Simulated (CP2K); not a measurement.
The system is CuPd (Skaergaardite).

```
Pd Cu
1.0
     2.98800    0.00000    0.00000
     0.00000    2.98800    0.00000
     0.00000    0.00000    2.98800
Pd Cu
1 1
Direct
  0.50000 0.50000 0.50000
  0.00000 0.00000 0.00000
```

Base run:

| Quantity | Value |
| --- | --- |
| Program | CP2K 2026.2 |
| Functional | revPBE |
| Dispersion | D3 |
| Potentials or basis | POTENTIAL_UZH Pd GTH-PBE-q18, Cu GTH-PBE-q11; TZVP-MOLOPT-PBE-GTH basis |
| Density cutoff | 6803 eV |
| k mesh | 9 × 9 × 9 |
| Occupations | fermi-dirac, width 0.05 eV |
| Spin | no spin polarisation |

Its results: band gap on the k mesh none (metal or under the smearing width); pressure -0.5 GPa.

**Question.** The run is repeated on the same cell with these changes: dispersion from D3 to none. What comes out?

**Answer.** Band gap on the k mesh none (metal or under the smearing width); pressure 9.1 GPa.

Dispersion adds attraction, which lowers the pressure at fixed volume and, as a term added to the energy, leaves the levels alone.

Caveats: the potentials were made for another functional, which shifts forces and pressure; the basis of atomic orbitals isn't converged, which shifts pressures, moduli and gaps; pairwise dispersion overbinds metals, which lowers pressure and volume (some runs).

Wall-clock times with 2 atoms in the input: revPBE+D3 single point, 2 min; revPBE single point, 2.1 min. They ran on one thread of Arm Neoverse V2. Launch command: `OMP_NUM_THREADS=1 cp2k.psmp -i cupd_scf.inp -o cupd_scf.out`. Each time covers all that its run computed. The hosts were shared with other jobs, which can slow a run.
